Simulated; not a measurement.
The system is TePd.

```
Te Pd
1.0
     4.15210    0.00000    0.00000
    -2.07605    3.59582    0.00000
     0.00000    0.00000    5.67190
Te Pd
2 2
Cartesian
  2.0761 1.1986 4.2539
  0.0000 2.3972 1.4180
  0.0000 0.0000 2.8359
  0.0000 0.0000 0.0000
```

| Quantity | Value |
| --- | --- |
| Program | unnamed code |
| Task | single point |
| Functional | PBEsol |
| Potentials or basis | all-electron LAPW, scalar-relativistic |
| Cutoff | 256 eV (chosen from the basis error) |
| Basis error allowed | 0.001 eV/atom |
| k mesh | 7 × 7 × 5 |
| Occupations | fermi-dirac, width 0.05 eV |
| Spin | no spin polarisation |

On this cell: pressure -0.7 GPa; largest force under 0.003 eV/Å; band gap on the k mesh none (metal or under the smearing width).

The same run follows on a disturbed copy (atoms moved at random, drawn with an rms of 0.05 Å):

```
Te Pd
1.0
     4.15210    0.00000    0.00000
    -2.07605    3.59582    0.00000
     0.00000    0.00000    5.67190
Te Pd
2 2
Direct
  0.66944 0.33727 0.74893
  0.33547 0.66746 0.24351
  0.01528 0.01172 0.50876
  0.98641 0.00465 0.00052
```

**Question.** What does the disturbed cell give?

**Answer.** The energy (extrapolated to zero smearing) moves by +6.3 meV/atom; pressure -0.5 GPa; largest force 0.426 eV/Å; band gap on the k mesh none (metal or under the smearing width).

Forces on the atoms (eV/Å):
```
Te  -0.036  0.077  0.031
Te  -0.125  0.075  0.242
Pd  -0.055 -0.103 -0.410
Pd   0.216 -0.050  0.137
```

Stress tensor (GPa, compression positive):
```
-0.06  0.18  0.01
 0.18 -0.23 -0.01
 0.01 -0.01 -1.12
```

Of two timed runs behind this (PBEsol single point; inputs of 4 atoms), the shorter took 16 s of wall time and the longer 2.4 min, on 2 threads of Arm Neoverse V2. Launch command: `dft run input.yaml --threads 2 --pin off --max-ram 8192MiB --backend cpu --events-out ev --progress --plain --runs-dir out`. The hosts were shared with other jobs. The program was a development build.
